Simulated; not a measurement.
# MgSe (F-43m): further runs

One crystal, MgSe, is run at these levels: PBEsol; tasks: single point, equation of state.

Program: an electronic-structure code. These are calculated values, not measurements. Logs are shortened: lines on timing, memory, paths and dates and some standing lists are left out, and cuts for length are marked.

## (1) The structure

The structure is cubic, space group F-43m (No. 216). Conventional cell: a = 5.938 Å, b = 5.938 Å, c = 5.938 Å, α = 90.00°, β = 90.00°, γ = 90.00°. Se (site symmetry -43m) is surrounded by 4 Mg at 2.57 Å. Around Mg (site symmetry -43m) lie 4 Se at 2.57 Å.

The cell comes from a database or a generator and needn't be the stable form of this composition.

## (2) Single point, PBEsol, 24.60 Å³/atom (volume scaled by 0.94)

input.yaml reads:

```yaml
crystal:
  lattice:
    - [0.0, 2.908320327, 2.908320327]
    - [2.908320327, 0.0, 2.908320327]
    - [2.908320327, 2.908320327, 0.0]
  atoms:
    - { symbol: Se, position: [0.75, 0.75, 0.75] }
    - { symbol: Mg, position: [0.0, 0.0, 0.0] }
hamiltonian:
  xc: pbesol
  pseudopotentials: { kind: paw }
kpoints:
  mp_grid: { grid: [8, 8, 8] }
scf:
  occupations: { method: fermi_dirac, width: 0.05 }
output:
  forces: true
  stress: true
  eigenvalues: true
```

Potentials or basis: built-in PAW.

Launch:

```sh
dft run input.yaml --threads 2 --pin off --max-ram 5632MiB --backend cpu --events-out ev --progress --plain --runs-dir out
```

The program printed:

```text
Warning: RAYON_NUM_THREADS=2 ignored (pool sized by the plan → 2); use --threads N
Engine: dft, x86_64-unknown-linux-gnu
Pseudopotentials: kind: paw
Pseudopotential: Se, paw, valence charge 16, recommended cutoff 420 eV (normal), Se.paw
Pseudopotential: Mg, paw, valence charge 10, recommended cutoff 420 eV (normal), Mg.paw
Functional definition: PBEsol
  exchange = pbesol_x
  correlation = pbesol_c
Crystal: 2 atoms, lattice volume = 49.199 Å³
Basis set: ecut = 420 eV, 941 PW (Γ), exchange–correlation on 60×60×60 points (8 copies of the dense FFT grid, shifted against one another)
Bands: 17, of which v1, the nominal top of the filled ones, is band 13 counted from 1 (12 counted from 0)
Symmetry: 24 space group operations
Space group: F-43m (ITA 216), of the structure as read, at distance tolerance 3.7e-5 Å
k-points: 29 of 512 (time reversal used)
Non-local potential: Se, projectors of the file, l = 0: 2, l = 1: 2, l = 2: 3, l = 3: 1
Non-local potential: Mg, projectors of the file, l = 0: 3, l = 1: 2, l = 2: 1
PAW form: soft (Blöchl's): semilocal exchange-correlation on the pseudo side does not see the compensation charge
PAW frozen core: Se, regenerated for the run's functional, and the local potential with it (the file was generated under x = pbe(κ = 0.804, μ = 0.2195149727645171), c = pbe(β = 0.06672455060314922))
PAW frozen core: Mg, regenerated for the run's functional, and the local potential with it (the file was generated under x = pbe(κ = 0.804, μ = 0.2195149727645171), c = pbe(β = 0.06672455060314922))
PAW one-centre angular grid: Se, 590 points (default); XC on 64 Gauss nodes
PAW one-centre angular grid: Mg, 110 points (default); XC on 64 Gauss nodes
Initial density: superposition of atomic densities (neutral atoms: chi_scale 0, normalization atom), corrected by the library's trained network
Initial wavefunctions: pseudopotential atomic-orbital guess
Functional: x = pbesol(κ = 0.804, μ = 0.12345679012345678), c = pbesol(β = 0.046)
SCF iter   1: F=—  HF=-7338.654284 eV  |F-HF|=—  |Δ(HF+E_count)|=         —  Δρ=2.14e-3  dr2=2.89e-3  ethr=1.77e-3  ⟨swp⟩=5.9  Hψ=2405  notcnv=0
preconditioner: auto → none  [insulator: Δε(μ)=2.770 eV  Ē_g=10.890 eV  σ=0.050 eV  W_gap=1.00  n_scr=14 (ndim 8)  ℏωp=15.0 eV  f_vac=0.101  D(μ)=0.00/eV (n_scr^D=0)  ε∞_Penn≈2.9]
SCF iter   2: F=—  HF=-7338.653079 eV  |F-HF|=—  |Δ(HF+E_count)|=   1.20e-3  Δρ=9.34e-4  dr2=2.42e-4  ethr=1.11e-5  ⟨swp⟩=2.1  Hψ=970  notcnv=0
SCF iter   3: F=—  HF=-7338.653086 eV  |F-HF|=—  |Δ(HF+E_count)|=   7.19e-6  Δρ=2.66e-4  dr2=2.25e-5  ethr=9.32e-7  ⟨swp⟩=2.0  Hψ=762  notcnv=0
SCF iter   4: F=—  HF=-7338.653087 eV  |F-HF|=—  |Δ(HF+E_count)|=   1.49e-6  Δρ=6.89e-5  dr2=1.11e-6  ethr=8.65e-8  ⟨swp⟩=2.0  Hψ=587  notcnv=0
iter 5 did not close the SCF: its close was put off for the readings that it lacked (scf_convergence_deferred on its scf_iter line)
SCF iter   5: F=-7338.653088 eV  HF=-7338.653088 eV  |F-HF|=2.33e-8  |Δ(HF+E_count)|=   6.47e-7  Δρ=6.28e-6  dr2=1.90e-8  ethr=4.28e-9  ⟨swp⟩=2.8  Hψ=801  notcnv=0
SCF iter   6: F=-7338.653088 eV  HF=-7338.653088 eV  |F-HF|=1.01e-9  |Δ(HF+E_count)|=   9.95e-9  Δρ=1.59e-6  dr2=6.63e-10  ethr=7.31e-11  ⟨swp⟩=2.0  Hψ=1826  notcnv=0
SCF 1 converged in 6 iterations: F = -7338.653088 eV  dr2 = 6.63e-10
SCF converged after 6 iterations
Free energy (F): -7338.653088 eV
Harris-Foulkes:  -7338.653088 eV  (|F-HF|=1.01e-9)
Internal energy: -7338.653088 eV  (E = F + TS)
E sigma→0 (E₀):  -7338.653088 eV
Fermi energy:    6.165615 eV
--- Per-component energies (eV) ---
  E_band       = -757.377089
  E_kinetic    = 197.062885
  E_local      = -4326.575728  (includes V_loc(G=0)·N_el)
  E_nonlocal   = -497.723834
  E_hartree    = 1906.942579
  E_xc         = -133.406774
  E_vxc        = -137.139120  (∫ρ·V_xc dr)
  E_paw        = -2148.029526  (= ΣΔE_a)
  E_vpaw       = 193.114149  (= ΣTr[D̂ρ^β])
  E_aug_tail   = -0.000614  (compensation charges beyond the density's cutoff)
  E_ewald      = -2337.989389
  E_core_change = 1.067313  (= ΣΔE_core)
  E_smearing   = -0.000000  (= −TS)
  E_closure    = 0.000000  (closes the sum)
  Σ components = -7338.653088   (vs F -7338.653088, Δ=0.00e0)
--- Forces (eV/Å), atoms counted from 1 ---
  atom   1  Se     0.00000000    -0.00000000     0.00000000
  atom   2  Mg    -0.00000000     0.00000000     0.00000000
  max |Σ_I F_I| component: 1.78e-16 eV/Å
--- Stress (GPa, compression-positive) ---
        3.312030       0.000000      -0.000000
        0.000000       3.312030       0.000000
       -0.000000       0.000000       3.312030
  P = ⅓ Tr σ = 3.3120 GPa (33.120 kbar)
--- Band table (eV; the first three rows and the last of 29) ---
  k-point 0: bands = ["-69.1196", "-40.8711", "-40.8711", "-40.8711", "-40.8656", "-40.8656", "-36.0631", "-36.0631", "-36.0631", "-7.1417", "4.7124", "4.7124", "4.7124", "7.4966", "11.9480", "11.9480", "11.9480"]
  k-point 1: bands = ["-69.1196", "-40.8711", "-40.8711", "-40.8711", "-40.8656", "-40.8656", "-36.0635", "-36.0632", "-36.0632", "-7.0570", "3.8801", "4.6472", "4.6472", "8.2695", "11.7937", "12.1352", "12.1352"]
  k-point 2: bands = ["-69.1196", "-40.8710", "-40.8710", "-40.8709", "-40.8656", "-40.8656", "-36.0644", "-36.0633", "-36.0633", "-6.8384", "2.5819", "4.5019", "4.5019", "9.0567", "12.0674", "12.1903", "12.1903"]
  k-point 28: bands = ["-69.1195", "-40.8709", "-40.8707", "-40.8706", "-40.8656", "-40.8655", "-36.0654", "-36.0645", "-36.0642", "-6.2616", "2.0792", "2.6260", "3.1616", "9.8291", "12.2200", "12.4028", "12.4238"]
```

Wall time 1.3 s (2 threads of Intel Xeon at 2.70GHz, shared host); peak memory 0.34 GiB.

Results:

| Quantity | Value |
| --- | --- |
| Free energy | -7338.6531 eV |
| Pressure | 3.3 GPa |
| Band gap on the k mesh | 2.78 eV, direct |

Caveat: the PAW data sets come from PBE, with cores solved anew for the run's functional, which leaves a small shift of forces and pressure.

## (3) Single point, PBEsol, 25.12 Å³/atom (volume scaled by 0.96)

input.yaml: that of step 2 with these lines changed.

```diff
@@ -2,5 +2,5 @@
   lattice:
-    - [0.0, 2.908320327, 2.908320327]
-    - [2.908320327, 0.0, 2.908320327]
-    - [2.908320327, 2.908320327, 0.0]
+    - [0.0, 2.9288021309, 2.9288021309]
+    - [2.9288021309, 0.0, 2.9288021309]
+    - [2.9288021309, 2.9288021309, 0.0]
   atoms:
@@ -19 +19,5 @@
   eigenvalues: true
+  write_density: true
+  write_potential: true
+  elf: true
+  volumetric_format: npy
```

Potentials or basis: built-in PAW.

Launch:

```sh
dft run input.yaml --threads 2 --pin off --max-ram 5632MiB --backend cpu --events-out ev --progress --plain --runs-dir out
```

Run time: 1.5 s. Hardware: 2 threads of Intel Xeon at 2.70GHz, shared host; peak memory 0.35 GiB.

It converged, with:

* Free energy: -7338.6707 eV
* Pressure: 2.1 GPa
* Band gap on the k mesh: 2.69 eV, direct

Caveat: the PAW data sets come from PBE, with cores solved anew for the run's functional, which leaves a small shift of forces and pressure.

## (4) Single point, PBEsol, 25.65 Å³/atom (volume scaled by 0.98)

input.yaml reads:

```yaml
crystal:
  lattice:
    - [0.0, 2.9490014046, 2.9490014046]
    - [2.9490014046, 0.0, 2.9490014046]
    - [2.9490014046, 2.9490014046, 0.0]
  atoms:
    - { symbol: Se, position: [0.75, 0.75, 0.75] }
    - { symbol: Mg, position: [0.0, 0.0, 0.0] }
hamiltonian:
  xc: pbesol
  pseudopotentials: { kind: paw }
kpoints:
  mp_grid: { grid: [8, 8, 8] }
scf:
  occupations: { method: fermi_dirac, width: 0.05 }
output:
  forces: true
  stress: true
  eigenvalues: true
```

Launch:

```sh
dft run input.yaml --threads 2 --pin off --max-ram 5632MiB --backend cpu --events-out ev --progress --plain --runs-dir out
```

It took 1.3 s on 2 threads of Intel Xeon at 2.70GHz, shared host; peak memory 0.35 GiB.

The run converged. Its results:

| Item | Value |
| --- | --- |
| Free energy | -7338.6806 eV |
| Pressure | 1.0 GPa |
| Band gap on the k mesh | 2.60 eV, direct |

Caveat: the PAW data sets come from PBE, with cores solved anew for the run's functional, which leaves a small shift of forces and pressure.

## (5) Single point, PBEsol, 26.17 Å³/atom

input.yaml: that of step 4 with these lines changed.

```diff
@@ -2,5 +2,5 @@
   lattice:
-    - [0.0, 2.9490014046, 2.9490014046]
-    - [2.9490014046, 0.0, 2.9490014046]
-    - [2.9490014046, 2.9490014046, 0.0]
+    - [0.0, 2.9689276942, 2.9689276942]
+    - [2.9689276942, 0.0, 2.9689276942]
+    - [2.9689276942, 2.9689276942, 0.0]
   atoms:
```

Launch:

```sh
dft run input.yaml --threads 2 --pin off --max-ram 5632MiB --backend cpu --events-out ev --progress --plain --runs-dir out
```

Wall time 1.6 s (2 threads of Intel Xeon at 2.70GHz, shared host); peak memory 0.35 GiB.

The run converged. Its results:

* Free energy: -7338.6837 eV
* Pressure: 0.0 GPa
* Band gap on the k mesh: 2.52 eV, direct

Caveat: the PAW data sets come from PBE, with cores solved anew for the run's functional, which leaves a small shift of forces and pressure.

## (6) Single point, PBEsol, 26.69 Å³/atom (volume scaled by 1.02)

input.yaml: that of step 5 with these lines changed.

```diff
@@ -2,5 +2,5 @@
   lattice:
-    - [0.0, 2.9689276942, 2.9689276942]
-    - [2.9689276942, 0.0, 2.9689276942]
-    - [2.9689276942, 2.9689276942, 0.0]
+    - [0.0, 2.98859004, 2.98859004]
+    - [2.98859004, 0.0, 2.98859004]
+    - [2.98859004, 2.98859004, 0.0]
   atoms:
```

Potentials or basis: built-in PAW.

Launch:

```sh
dft run input.yaml --threads 2 --pin off --max-ram 5632MiB --backend cpu --events-out ev --progress --plain --runs-dir out
```

Wall time 1.6 s (2 threads of Intel Xeon at 2.70GHz, shared host); peak memory 0.35 GiB.

It converged, with:

- Free energy: -7338.6806 eV
- Pressure: -0.9 GPa
- Band gap on the k mesh: 2.44 eV, direct

Caveat: the PAW data sets come from PBE, with cores solved anew for the run's functional, which leaves a small shift of forces and pressure.

## (7) Single point, PBEsol, 27.22 Å³/atom (volume scaled by 1.04)

input.yaml: that of step 6 with these lines changed.

```diff
@@ -2,5 +2,5 @@
   lattice:
-    - [0.0, 2.98859004, 2.98859004]
-    - [2.98859004, 0.0, 2.98859004]
-    - [2.98859004, 2.98859004, 0.0]
+    - [0.0, 3.0079970126, 3.0079970126]
+    - [3.0079970126, 0.0, 3.0079970126]
+    - [3.0079970126, 3.0079970126, 0.0]
   atoms:
```

Launch:

```sh
dft run input.yaml --threads 2 --pin off --max-ram 5632MiB --backend cpu --events-out ev --progress --plain --runs-dir out
```

It took 1.2 s on 2 threads of Intel Xeon at 2.70GHz, shared host; peak memory 0.35 GiB.

The run converged. Its results:

```yaml
Free_energy: -7338.6718 eV
Pressure: -1.7 GPa
Band_gap_on_the_k_mesh: 2.36 eV, direct
```

Caveat: the PAW data sets come from PBE, with cores solved anew for the run's functional, which leaves a small shift of forces and pressure.

## (8) Single point, PBEsol, 27.74 Å³/atom (volume scaled by 1.06)

input.yaml: that of step 7 with these lines changed.

```diff
@@ -2,5 +2,5 @@
   lattice:
-    - [0.0, 3.0079970126, 3.0079970126]
-    - [3.0079970126, 0.0, 3.0079970126]
-    - [3.0079970126, 3.0079970126, 0.0]
+    - [0.0, 3.0271567459, 3.0271567459]
+    - [3.0271567459, 0.0, 3.0271567459]
+    - [3.0271567459, 3.0271567459, 0.0]
   atoms:
```

Launch:

```sh
dft run input.yaml --threads 2 --pin off --max-ram 5632MiB --backend cpu --events-out ev --progress --plain --runs-dir out
```

It took 1.3 s on 2 threads of Intel Xeon at 2.70GHz, shared host; peak memory 0.35 GiB.

It converged, with:

```yaml
Free_energy: -7338.6580 eV
Pressure: -2.5 GPa
Band_gap_on_the_k_mesh: 2.28 eV, direct
```

Caveat: the PAW data sets come from PBE, with cores solved anew for the run's functional, which leaves a small shift of forces and pressure.

## (9) Equation of state, PBEsol

Potentials or basis: built-in PAW.

No new run: the results of the series are fitted here.

What came out:

* Equilibrium volume: 26.16 Å³/atom
* Bulk modulus: 48 GPa
* Pressure derivative of the bulk modulus: 4.1

Energy against volume, from the lowest point:
```csv
volume (Å³/atom),energy (meV/atom)
24.600,15.31
25.123,6.52
25.646,1.54
26.170,0.00
26.693,1.56
27.216,5.93
27.740,12.83
```
